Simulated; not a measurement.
**Gradients around a point defect in TlCl with hydrogen replacing Cl**

Defect: hydrogen replacing Cl, neutral cell, 32 atoms; a supercell of TlCl (CsCl type, Pm-3m) built from a COD entry, with the ions relaxed around the defect (PBE).

```cif
data_structure
_symmetry_space_group_name_H-M 'P 1'
_symmetry_Int_Tables_number 1
_cell_length_a 10.8442
_cell_length_b 10.8442
_cell_length_c 10.8442
_cell_angle_alpha 60.000
_cell_angle_beta 60.000
_cell_angle_gamma 60.000
_cell_volume 901.73
loop_
_atom_site_label
_atom_site_type_symbol
_atom_site_fract_x
_atom_site_fract_y
_atom_site_fract_z
_atom_site_occupancy
Tl1 Tl 0.00447 0.00447 0.00447 1
Tl2 Tl 0.48660 0.00447 0.00447 1
Tl3 Tl 0.00447 0.48660 0.00447 1
Tl4 Tl 0.00447 0.00447 0.48660 1
Tl5 Tl 0.24553 0.24553 0.24553 1
Tl6 Tl 0.49863 0.49863 0.00411 1
Tl7 Tl 0.49863 0.00411 0.49863 1
Tl8 Tl 0.76340 0.24553 0.24553 1
Tl9 Tl 0.00411 0.49863 0.49863 1
Tl10 Tl 0.24553 0.76340 0.24553 1
Tl11 Tl 0.24553 0.24553 0.76340 1
Tl12 Tl 0.49863 0.49863 0.49863 1
Tl13 Tl 0.75137 0.75137 0.24589 1
Tl14 Tl 0.75137 0.24589 0.75137 1
Tl15 Tl 0.24589 0.75137 0.75137 1
Tl16 Tl 0.75137 0.75137 0.75137 1
H17 H 0.12500 0.12500 0.12500 1
Cl18 Cl 0.62500 0.12500 0.12500 1
Cl19 Cl 0.12500 0.62500 0.12500 1
Cl20 Cl 0.12500 0.12500 0.62500 1
Cl21 Cl 0.37500 0.37500 0.37500 1
Cl22 Cl 0.62500 0.62500 0.12500 1
Cl23 Cl 0.62500 0.12500 0.62500 1
Cl24 Cl 0.87703 0.37297 0.37297 1
Cl25 Cl 0.12500 0.62500 0.62500 1
Cl26 Cl 0.37297 0.87703 0.37297 1
Cl27 Cl 0.37297 0.37297 0.87703 1
Cl28 Cl 0.62500 0.62500 0.62500 1
Cl29 Cl 0.87703 0.87703 0.37297 1
Cl30 Cl 0.87703 0.37297 0.87703 1
Cl31 Cl 0.37297 0.87703 0.87703 1
Cl32 Cl 0.87500 0.87500 0.87500 1
```

Atoms are numbered from 1 in the order listed; like atoms form one site, named after its first atom.

The defect sits at fractional position (0.1250, 0.1250, 0.1250).

Computed with an electronic-structure code: DFT, PBE, plane waves and PAW, scalar-relativistic, 420 eV cutoff, Γ-centred 2×2×2 k-points, Fermi–Dirac smearing 0.01 eV.

C_Q = eQV_zz/h, which is 24.18 MHz for Q = 1 b and V_zz = 10²¹ V/m²; η = (V_xx − V_yy)/V_zz.

Moments used: Q(2H) = 2.858 mb; Q(35Cl) = -81.12 mb. A dash for C_Q marks nuclei without such a moment.

Task: List the sites by distance from the defect with their parameters.

Result: The run is not spin-polarised.

| site | atoms alike | distance (Å) | V_zz (10²¹ V/m²) | η | C_Q (MHz) |
| --- | --- | --- | --- | --- | --- |
| H | 1 | 0.00 | 0.00 | – | 0 |
| Tl1 | 8 | 3.20 | 0.75 | 0.00 | – |
| Cl24 | 6 | 3.80 | 0.50 | 0.00 | -0.978 |
| Cl18 | 6 | 5.42 | -0.13 | 0.20 | 0.257 |
| Tl6 | 8 | 6.35 | -1.12 | 0.00 | – |
| Cl21 | 2 | 6.64 | 0.00 | – | 0 |
| Cl28 | 1 | 7.67 | 0.00 | – | 0 |

In the pure host every site is cubic and has no gradient, so all of these come from the defect and its images.

The impurity has 8 Tl at 3.20 Å.

The defect repeats with the cell of 32 atoms, so it feels its images. Cl18, Tl6, Cl21 and Cl28 lie about as near to a second image as to the first, so V_zz and η there (zeros too) aren't those beside a lone defect. The relaxation keeps the site symmetry m-3m of the start, so the impurity can't leave its site; a start off the site could end lower. Spin–orbit coupling is left out, which by the program's warning shifts gradients at and beside heavy atoms such as Tl by some per cent, and by up to a factor of two.

The relaxation (3 steps) took 40 s of wall time (39 s of CPU time) and 1.5 GiB at its peak, on 1 thread of AMD EPYC 9R45 96-Core Processor (Zen 5) (x86_64; 32 cores open to the job, memory cap 3.0 GiB, no GPU), a shared host with a load of 0.4 a core.
